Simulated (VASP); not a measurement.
## LiTaO3: relaxation of cell and atoms with PBE

Crystal: LiTaO3.

```
CELL_PARAMETERS angstrom
2.59567 1.49861 4.63895
-2.59567 1.49861 4.63895
0.00000 -2.99722 4.63895
ATOMIC_POSITIONS crystal
Li 0.28194 0.28194 0.28194
Li 0.78194 0.78194 0.78194
Ta 0.99993 0.99993 0.99993
Ta 0.49993 0.49993 0.49993
O 0.11850 0.36366 0.72707
O 0.72707 0.11850 0.36366
O 0.36366 0.72707 0.11850
O 0.22707 0.86366 0.61850
O 0.86366 0.61850 0.22707
O 0.61850 0.22707 0.86366
```

| Property | Result |
| --- | --- |
| Program | VASP 6.6.1 |
| Task | relaxation of cell and atoms |
| Functional | PBE |
| Potentials or basis | VASP PAW PBE potentials, release 64 (Li_sv, Ta_pv, O) |
| Cutoff | 600 eV |
| k mesh | 6 × 6 × 6 |
| Occupations | gaussian, width 0.03 eV |
| Spin | no spin polarisation |
| Further INCAR settings | ALGO = Normal; EDIFF = 1e-07; IBRION = 2; EDIFFG = -0.005; NSW = 90; ISIF = 3 |

```json
{"Relaxed volume": "10.82 Å³/atom", "Relaxed cell": "a = 5.523 Å, b = 5.523 Å, c = 5.523 Å, α = 56.05°, β = 56.05°, γ = 56.05°", "Space group after relaxing (to 0.05 Å)": "R3c (No. 161)", "Energy gained by relaxing": "0.0 meV/atom", "Ionic steps": "4", "Pressure after relaxing": "0.0 GPa", "Largest force after relaxing": "0.005 eV/Å", "Band gap on the k mesh": "3.71 eV, indirect (least direct gap 3.73 eV)"}
```

Forces in eV/Å, atoms in the order of the input:
```
Li   0.000  0.000  0.005
Li   0.000  0.000  0.005
Ta   0.000  0.000  0.001
Ta   0.000  0.000  0.001
O   -0.003  0.002 -0.002
O    0.000 -0.003 -0.002
O    0.003  0.002 -0.002
O   -0.003  0.002 -0.002
O    0.003  0.002 -0.002
O    0.000 -0.003 -0.002
```

Final structure:
```
Li Ta O
1.0
     2.59506    1.49826    4.63915
    -2.59506    1.49826    4.63915
     0.00000   -2.99651    4.63915
Li Ta O
2 2 6
Cartesian
  0.0000 0.0000 3.9244
  0.0000 0.0000 10.8831
  0.0000 0.0000 13.9168
  0.0000 0.0000 6.9581
  -0.6364 -1.4561 5.6095
  1.5792 0.1769 5.6095
  -0.9428 1.2791 5.6095
  -1.6523 -0.2191 7.9291
  0.6364 1.5405 7.9291
  1.0159 -1.3213 7.9291
```

Levels at points of the mesh, in eV from the valence-band top:
| k point | band 29 | band 30 | band 31 | band 32 | band 33 | band 34 | band 35 | band 36 |
| --- | --- | --- | --- | --- | --- | --- | --- | --- |
| (0.00, 0.00, 0.00) | -0.46 | -0.35 | -0.02 | -0.02 | 3.71 | 3.71 | 4.04 | 5.70 |
| (0.50, 0.00, 0.00) | -0.34 | -0.34 | -0.24 | -0.24 | 4.53 | 4.53 | 5.16 | 5.16 |
| (0.50, 0.50, 0.00) | -0.93 | -0.55 | -0.43 | -0.25 | 3.76 | 4.42 | 4.98 | 5.09 |
| (0.50, 0.50, 0.50) | -0.29 | -0.29 | -0.29 | -0.29 | 5.08 | 5.08 | 5.34 | 5.34 |

Wall time 2.2 min on 4 MPI ranks on Intel(R) Xeon(R) Platinum 8375C CPU @ 2.90GHz (Ice Lake), on a shared host, peak memory 0.43 GiB a rank.

Caveat: the cutoff is under 1.25 times the usual one of these potentials, so pressure, stress and relaxed cells hold a basis-set (Pulay) error; spin-orbit coupling is left out, which moves the levels of the heavy elements. A k mesh can miss the band edges.
